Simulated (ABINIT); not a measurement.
The system is PtS.

```
CELL_PARAMETERS angstrom
3.49446 0.00000 0.00000
0.00000 3.49446 0.00000
0.00000 0.00000 6.11629
ATOMIC_POSITIONS crystal
Pt 0.00000 0.50000 0.00000
Pt 0.50000 0.00000 0.50000
S 0.00000 0.00000 0.25000
S 0.00000 0.00000 0.75000
```

The cell comes from a database or a generator and needn't be the stable form of this composition.

Base run:

| Property | Result |
| --- | --- |
| Program | ABINIT 10.8.3 (patched build) |
| Functional | PBEsol |
| Potentials or basis | JTH PAW PBE v2.0 |
| Cutoff | 544 eV |
| k mesh | 8 × 8 × 5 |
| Occupations | fermi-dirac, width 0.05 eV |
| Spin | no spin polarisation |

Its results: band gap on the k mesh 0.29 eV, direct; pressure -1.8 GPa.

The run is repeated on the same cell with these changes: functional from PBEsol to LDA; potentials or basis from JTH PAW PBE v2.0 to JTH PAW LDA v2.0. What comes out?

Band gap on the k mesh 0.26 eV, direct; pressure -5.5 GPa.

Caveats: spin-orbit coupling is left out, which moves the levels of the heavy elements; the atomic spheres overlap; the PAW data sets were made with another functional, which shifts forces and pressure a little (some runs).

Wall time of the runs with 4 atoms in the input: LDA band structure, 2.1 min; PBEsol band structure, 2.3 min. They ran on one thread of Intel Xeon 6975P-C (Granite Rapids). Launch command: `abinit run.abi > log 2>&1`. The times give a sense of scale, and aren't a controlled comparison. The hosts were shared with other jobs, which can slow a run.
